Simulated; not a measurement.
## YSi2Ru2: computed properties

Theory: DFT r2SCAN, scalar-relativistic, plane waves, PAW.

Cutoff 500 eV; k points 12×12×12 on the computed 5-atom cell (Γ-centred); Gaussian smearing, width 0.10 eV; no spin polarisation.

The structure is relaxed at this level of theory with its symmetry kept. Whether it is the stable form of this composition wasn't checked.

Space group I4/mmm (No. 139). a = 4.166 Å, b = 4.166 Å, c = 9.536 Å, α = 90.00°, β = 90.00°, γ = 90.00°
| atom | site | symmetry | x | y | z |
| --- | --- | --- | --- | --- | --- |
| Y | 2a | 4/mmm | 0.0000 | 0.0000 | 0.0000 |
| Si | 4e | 4mm | 0.0000 | 0.0000 | 0.3669 |
| Ru | 4d | -4m2 | 0.0000 | 0.5000 | 0.2500 |

**Question.** Density of states at the Fermi level?

**Answer.** 2.07 states/eV per cell.

**Question.** Löwdin character within 0.5 eV of the Fermi level?

**Answer.** Ru 4d 48 %, Y 4d 25 %, Si 3p 15 %, unprojected 5 %.

**Question.** Bulk modulus?

**Answer.** 156 GPa.

**Question.** Its pressure derivative?

**Answer.** 5.1.

**Question.** Bader charges (e)?

**Answer.** Y (1 in the cell) 1.81, Si (2 in the cell) 0.25, Ru (2 in the cell) -1.16.

Wall time of the runs with 5 atoms in the input, where recorded: r2SCAN fixed-volume relaxation (7 runs), 3.3 to 4.8 min each; r2SCAN single point, 3.7 min; r2SCAN cell relaxation, 3.8 min. They ran on one thread of Arm Neoverse V1. This isn't a like-for-like benchmark. The hosts were shared, so the times are rough. The program was a development build.
